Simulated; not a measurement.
## In2O3 with Mn replacing In, one structure, two calculations

Cell: a supercell of In2O3 (corundum type, R-3c) built from a COD entry, with the ions relaxed around the defect (PBE).

Space group R3:H (No. 146); a = 10.9740, c = 14.5100 Å, γ = 120.00°.

| site | Wyckoff | site symmetry | x | y | z |
| --- | --- | --- | --- | --- | --- |
| Mn | 3a | 3. | 0.0000 | 0.0000 | 0.3591 |
| In2 | 9b | 1 | 0.1682 | 0.8330 | 0.6906 |
| In5 | 3a | 3. | 0.0000 | 0.0000 | 0.1469 |
| In6 | 9b | 1 | 0.1665 | 0.8356 | 0.4740 |
| In9 | 3a | 3. | 0.0000 | 0.0000 | 0.6420 |
| In10 | 9b | 1 | 0.8352 | 0.1631 | 0.3093 |
| In13 | 3a | 3. | 0.0000 | 0.0000 | 0.8586 |
| In14 | 9b | 1 | 0.8341 | 0.1661 | 0.5236 |
| O17 | 9b | 1 | 0.8141 | 0.9803 | 0.5839 |
| O18 | 9b | 1 | 0.3163 | 0.4808 | 0.5824 |
| O19 | 9b | 1 | 0.1457 | 0.1505 | 0.2512 |
| O20 | 9b | 1 | 0.3156 | 0.9811 | 0.5832 |
| O29 | 9b | 1 | 0.1815 | 0.0198 | 0.4172 |
| O30 | 9b | 1 | 0.6861 | 0.5179 | 0.4162 |
| O31 | 9b | 1 | 0.8516 | 0.8517 | 0.7498 |
| O32 | 9b | 1 | 0.6839 | 0.0176 | 0.4165 |

One atom of each set is listed; the run and its k-mesh use a cell of 40 atoms with edges of 7.97, 7.97, 7.97 Å.

First run. The numbers come from a DFT calculation (PBE, plane waves and PAW, scalar-relativistic, collinear spin, 420 eV cutoff, Γ-centred 3×3×3 k-points, Fermi–Dirac smearing 0.01 eV, cell charge -1). Start moments as typed (μB): 5 on each Mn, none on the rest.

```json
{"site": "Mn", "V_zz (10²¹ V/m²)": "1.95", "η": "0.00", "m (μB)": "3.89"}
{"site": "In2", "V_zz (10²¹ V/m²)": "4.66", "η": "0.31", "m (μB)": "0.00"}
{"site": "In5", "V_zz (10²¹ V/m²)": "2.36", "η": "0.00", "m (μB)": "0.00"}
{"site": "In6", "V_zz (10²¹ V/m²)": "5.64", "η": "0.28", "m (μB)": "0.00"}
{"site": "In10", "V_zz (10²¹ V/m²)": "4.51", "η": "0.56", "m (μB)": "0.00"}
{"site": "In14", "V_zz (10²¹ V/m²)": "4.88", "η": "0.55", "m (μB)": "0.00"}
{"site": "O17", "V_zz (10²¹ V/m²)": "-4.44", "η": "0.52", "m (μB)": "0.00"}
{"site": "O18", "V_zz (10²¹ V/m²)": "-4.43", "η": "0.61", "m (μB)": "0.00"}
{"site": "O19", "V_zz (10²¹ V/m²)": "-4.95", "η": "0.58", "m (μB)": "0.03"}
{"site": "O20", "V_zz (10²¹ V/m²)": "-4.35", "η": "0.55", "m (μB)": "0.01"}
{"site": "O29", "V_zz (10²¹ V/m²)": "-3.63", "η": "0.97", "m (μB)": "0.03"}
{"site": "O30", "V_zz (10²¹ V/m²)": "-4.58", "η": "0.51", "m (μB)": "0.01"}
{"site": "O31", "V_zz (10²¹ V/m²)": "-4.41", "η": "0.48", "m (μB)": "0.00"}
{"site": "O32", "V_zz (10²¹ V/m²)": "-4.46", "η": "0.62", "m (μB)": "0.00"}
```

Second run. The same atoms and settings, except that the functional is r2SCAN and the cutoff is 500 eV.

Problem. What does the second run give?

Solution. 

```tsv
site	V_zz	η	change of V_zz	m (μB)
Mn	2.31	0.00	+0.36	4.04
In2	4.77	0.32	+0.11	0.00
In5	2.37	0.00	+0.01	0.00
In6	5.80	0.33	+0.16	0.00
In10	4.63	0.56	+0.12	0.00
In14	5.08	0.63	+0.20	0.00
O17	-4.25	0.52	+0.19	0.00
O18	-4.21	0.62	+0.22	0.00
O19	-4.86	0.60	+0.09	0.02
O20	-4.09	0.55	+0.26	0.00
O29	3.61	0.88	–	0.03
O30	-4.32	0.53	+0.26	0.00
O31	-4.19	0.48	+0.22	0.00
O32	-4.28	0.63	+0.18	0.00
```

The largest change of V_zz along a kept axis is on Mn, from 1.95 to 2.31. In per cent, |V_zz| changes by +1 to +4 on In, -6 to -2 on O (all sites that start above 2, bar those whose gradient vanishes or changes sign or whose main axis turns by over 40°). On O29 the largest principal value lies along another axis in the second run, so the two V_zz can't be compared directly. The table leaves out 2 of the 16 sites, with |V_zz| up to 5.72; their tensors move by 0.11 at most along any direction. The statements above cover all sites.

The defect repeats with the cell of 40 atoms, so it feels its images: sites between two images don't show the values beside a lone defect, and zeros or small values of η there can come from the images' arrangement. In and O carry a gradient in the pure host already, so the values there aren't the defect's effect alone. The relaxation keeps the site symmetry 3 of the start, so the impurity can move only along its axis; a distortion that would localise the partly filled state isn't explored. A uniform background compensates the cell's charge. The defect cell has no gap above 0.1 eV on its mesh, so the values can hang on the smearing and the k-mesh. Without spin–orbit coupling (the program notes it for In) the gradients can shift by some per cent, and by up to a factor of two, as the program warns.
For the first run: The cell keeps the host's lattice, where the PBE pressure is 7 GPa (in a charged cell this depends on the convention for the mean potential).
For the second run: The program didn't check the stability of this electronic state in full, so a lower one may lie near.

Of two timed runs behind this (inputs of 40 atoms), the shorter needed 2.4 min of wall time and the longer 7.8 min, on 4 threads of Arm Neoverse V1 or Intel Xeon Platinum 8488C (Sapphire Rapids). Launch command: `dft run input.yaml --threads 4 --pin off --max-ram 8192MiB --backend cpu --events-out ev --progress --plain --runs-dir out`. The machines were shared, and the program was a development build.
